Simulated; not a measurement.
The cell comes from COD entry 1010114, which wasn't checked; take it as a given geometry. It is an old determination, and later ones may differ.

SrO2: DFT, PBE, PAW with the program's default frozen-core files, scalar-relativistic.

```yaml
crystal:
  lattice:
    - [-1.775, 1.775, 3.275]
    - [1.775, -1.775, 3.275]
    - [1.775, 1.775, -3.275]
  atoms:
    - { symbol: Sr, position: [0.0, 0.0, 0.0] }
    - { symbol: O, position: [0.397, 0.397, 0.0] }
    - { symbol: O, position: [0.603, 0.603, 0.0] }
kpoints:
  mp_grid: { grid: [8, 8, 9] }
  band_path:
    path:
      - [0.0, 0.0, 0.0]
      - [0.0, 0.0, 0.5]
      - [0.25, 0.25, 0.25]
      - [0.0, 0.5, 0.0]
      - [0.0, 0.0, 0.0]
      - [0.5, 0.5, -0.5]
      - [0.3234368627, 0.6765631373, -0.3234368627]
      - [-0.3234368627, 0.3234368627, 0.3234368627]
      - [0.0, 0.0, 0.0]
    npoints: 8
scf:
  occupations: { method: fermi_dirac, width: 0.01 }
hamiltonian:
  xc: pbe
  pseudopotentials: { kind: paw }
output:
  forces: true
  stress: true
  eigenvalues: true
  efg: { contact_densities: true }
  populations: true
  bader: true
  dos: { projected: true, de: 0.2, e_range: [-14, 8] }
```

Output:

```
Warning: crystal.symmetry: narrowed to the stabiliser of the k-point mesh — unitary ops 16 → 4; excluded 12 operations that carry a point of the 8×8×9 mesh (shift [0, 0, 0]) off the mesh (the run samples exactly the mesh kpoints.mp_grid names, as under crystal.symmetry.detect: false, and its converged state has the mesh's symmetry, not the crystal's; ε∞, the Born charges and the force constants of a linear response (`dielectric:` by the response, `phonons.method: dfpt`) are averaged over those of the crystal's operations that the state keeps within a tolerance, where `mesh_tensors`, `unaveraged_element` or `gamma_mean_max_change_ev_ang2` stands beside them; a row that `dielectric.field_direction` solves alone is averaged likewise, with nothing beside; a Γ-centred mesh of equal divisions is mapped onto itself by every operation and keeps the whole group, as does a half-shifted one under kpoints.further_shifts: images)
Sr: output.efg is read without spin–orbit coupling, which moves field gradients at and beside such atoms by some per cent and up to a factor of two; PAW files take it under magnetization.noncollinear and magnetization.spin_orbit
Engine: dft
Pseudopotentials: kind: paw
Pseudopotential: Sr, paw, valence charge 10, recommended cutoff 420 eV (normal)
Pseudopotential: O, paw, valence charge 6, recommended cutoff 420 eV (normal)
Functional definition: PBE
  parameter kappa = 0.804
  parameter beta = 0.06672455060314922
  exchange = pbe_x(kappa = kappa, mu = beta*pi^2/3)
  correlation = pbe_c(beta = beta)
Crystal: 3 atoms, lattice volume = 41.273 Å³
Basis set: ecut = 420 eV, 795 PW (Γ), exchange–correlation on 60×60×60 points (8 copies of the dense FFT grid, shifted against one another)
Bands: 15, of which v1, the nominal top of the filled ones, is band 11 counted from 1 (10 counted from 0)
Symmetry: 4 space group operations
k-points: 165 of 576
Non-local potential: Sr, projectors of the file, l = 0: 3, l = 1: 2, l = 2: 2
Non-local potential: O, projectors of the file, l = 0: 2, l = 1: 2, l = 2: 1
PAW form: soft (Blöchl's): semilocal exchange-correlation on the pseudo side does not see the compensation charge
PAW one-centre angular grid: Sr, 110 points (default); XC on 64 Gauss nodes
PAW one-centre angular grid: O, 110 points (default); XC on 64 Gauss nodes
Initial density: superposition of atomic densities (neutral atoms: chi_scale 0, normalization atom), corrected by the library's trained network
Initial wavefunctions: pseudopotential atomic-orbital guess
Functional: x = pbe(κ = 0.804, μ = 0.2195149727645171), c = pbe(β = 0.06672455060314922)
SCF iter   1: F=—  HF=-4679.436820 eV  |F-HF|=—  |Δ(HF+E_count)|=         —  Δρ=3.89e-3  dr2=4.00e-3  ethr=1.77e-3  ⟨swp⟩=7.2  Hψ=17400  notcnv=0
preconditioner: auto → none  [insulator: Δε(μ)=2.435 eV  Ē_g=16.609 eV  σ=0.010 eV  W_gap=1.00  n_scr=10 (ndim 8)  ℏωp=25.8 eV  f_vac=0.000  D(μ)=0.00/eV (n_scr^D=0)  ε∞_Penn≈3.4]
SCF iter   2: F=—  HF=-4679.439599 eV  |F-HF|=—  |Δ(HF+E_count)|=   2.78e-3  Δρ=1.89e-3  dr2=6.54e-4  ethr=1.82e-5  ⟨swp⟩=3.1  Hψ=5862  notcnv=0
SCF iter   3: F=—  HF=-4679.440036 eV  |F-HF|=—  |Δ(HF+E_count)|=   4.37e-4  Δρ=7.99e-4  dr2=9.58e-5  ethr=2.97e-6  ⟨swp⟩=2.0  Hψ=3945  notcnv=0
SCF iter   4: F=—  HF=-4679.440262 eV  |F-HF|=—  |Δ(HF+E_count)|=   2.26e-4  Δρ=1.43e-4  dr2=8.24e-6  ethr=4.35e-7  ⟨swp⟩=2.1  Hψ=4547  notcnv=0
SCF iter   5: F=—  HF=-4679.440262 eV  |F-HF|=—  |Δ(HF+E_count)|=   3.32e-7  Δρ=3.09e-5  dr2=4.79e-7  ethr=3.75e-8  ⟨swp⟩=2.4  Hψ=3731  notcnv=0
SCF iter   6: F=-4679.440262 eV  HF=-4679.440262 eV  |F-HF|=3.73e-10  |Δ(HF+E_count)|=   4.52e-8  Δρ=4.10e-6  dr2=4.42e-9  ethr=4.55e-10  ⟨swp⟩=7.0  Hψ=12988  notcnv=0
SCF 1 converged in 6 iterations: F = -4679.440262 eV  dr2 = 4.42e-9
  greatest PAW one-centre occupation: 0.986 electrons in one spin orbital (limit 2), on the Sr atom at site 0 (counted from 0), in its partial waves of l = 0
NSCF: frozen V_eff on 65 k-points
SCF converged after 6 iterations
Free energy (F): -4679.440262 eV
Harris-Foulkes:  -4679.440262 eV  (|F-HF|=3.73e-10)
Internal energy: -4679.440262 eV  (E = F + TS)
E sigma→0 (E₀):  -4679.440262 eV
Fermi energy:    10.403367 eV
--- Per-component energies (eV) ---
  E_band       = -77.002816
  E_kinetic    = 600.864410
  E_local      = -1277.817584  (includes V_loc(G=0)·N_el)
  E_nonlocal   = 298.813861
  E_hartree    = 382.963017
  E_xc         = -322.832949
  E_vxc        = -352.936453  (∫ρ·V_xc dr)
  E_paw        = -3010.641990  (= ΣΔE_a)
  E_vpaw       = -111.857198  (= ΣTr[D̂ρ^β])
  E_aug_tail   = 0.004813  (compensation charges beyond the density's cutoff)
  E_ewald      = -1350.793840
  E_smearing   = -0.000000  (= −TS)
  E_closure    = 0.000000  (closes the sum)
  Σ components = -4679.440262   (vs F -4679.440262, Δ=0.00e0)
--- Forces (eV/Å), atoms counted from 1 ---
  atom   1  Sr     0.00000000    -0.00000000     0.00000000
  atom   2  O      0.00001507     0.00001507    -5.02200409
  atom   3  O     -0.00001507    -0.00001507     5.02200409
  max |Σ_I F_I| component: 0.00e0 eV/Å
--- Stress (GPa, compression-positive) ---
        2.300932       0.000622      -0.000147
        0.000622       2.300932      -0.000147
       -0.000147      -0.000147      26.892834
  P = ⅓ Tr σ = 10.4982 GPa (104.982 kbar)
--- PAW observables at the nuclei: V_zz in 10²¹ V/m², potentials from the cell's mean, atoms counted from 1 ---
  atom   1  Sr V_zz =    -1.784212   η = 0.0001   by run symmetry: allowed
            electrostatic potential = -5510.647188 V   contact ρ = 401059.239333 e/Å³
  atom   2  O  V_zz =   +27.062917   η = 0.0000   by run symmetry: allowed
            electrostatic potential = -623.782429 V   contact ρ = 2158.180226 e/Å³
  atom   3  O  V_zz =   +27.062917   η = 0.0000   by run symmetry: allowed
            electrostatic potential = -623.782429 V   contact ρ = 2158.180226 e/Å³
--- Band table (eV; the first three rows and the last of 165) ---
  k-point 0: bands = ["-24.9220", "-14.1679", "-6.7479", "-6.7479", "-6.7203", "-4.9886", "1.6587", "4.2146", "4.2146", "7.9650", "7.9650", "12.5461", "13.4606", "16.0713", "16.3033"]
  k-point 1: bands = ["-24.9012", "-14.2188", "-6.8176", "-6.7376", "-6.6636", "-5.0086", "1.7271", "3.7673", "4.1912", "7.7833", "8.2252", "13.1121", "14.0662", "16.1514", "16.2485"]
  k-point 2: bands = ["-24.8509", "-14.2923", "-6.9909", "-6.8234", "-6.6594", "-4.9896", "1.9262", "3.2207", "4.1724", "7.3527", "8.7336", "14.6401", "15.0586", "16.1284", "16.2342"]
  k-point 164: bands = ["-24.8655", "-14.1479", "-8.0542", "-6.8739", "-6.8194", "-4.2036", "2.9960", "3.9054", "4.0020", "9.1776", "9.1915", "11.6122", "14.4464", "14.9297", "17.0718"]
--- Löwdin populations: 3 sites ---
  site symbol       q [e]
     0     Sr      8.2525
     1      O      6.7122
     2      O      6.7122
  spilling = 0.014687 (of n_electrons = 22.000000)
--- Bader charges: 3 sites ---
  site symbol  charge [e]  shift [e]
     0     Sr      1.5912     0.0000
     1      O     -0.7956     0.0000
     2      O     -0.7956     0.0000
  estimated error of the sums over rays = 2.1e-4 e
```

populations.tsv:

```
# site	symbol	l	j	q
# orbitals = lowdin
# n_electrons = 22.000000
# spilling = 0.014687
0	Sr	0_4S	-	1.960791
0	Sr	0_5S	-	0.315640
0	Sr	1_4P	-	5.976111
1	O	0_2S	-	1.782382
1	O	1_2P	-	4.929794
2	O	0_2S	-	1.782382
2	O	1_2P	-	4.929794
```

bader_charges.tsv:

```
# site	symbol	x_ang	y_ang	z_ang	partial_charge_e	electrons	volume_ang3	relative_density_drop	shared_charge_e	partial_wave_shift_e
# quadrature_error_electrons = 2.1e-4
0	Sr	0.0000	0.0000	0.0000	1.59122	36.40878	15.83	-	1.59122	0.00004
1	O	0.0000	0.0000	2.6004	-0.79561	8.79561	12.72	-	-0.79561	0.00002
2	O	0.0000	0.0000	3.9497	-0.79562	8.79562	12.72	-	-0.79562	0.00002
```

The run behind this (3 atoms in its input) took 18 s of wall time on one thread (processor not recorded). The program was a development build.
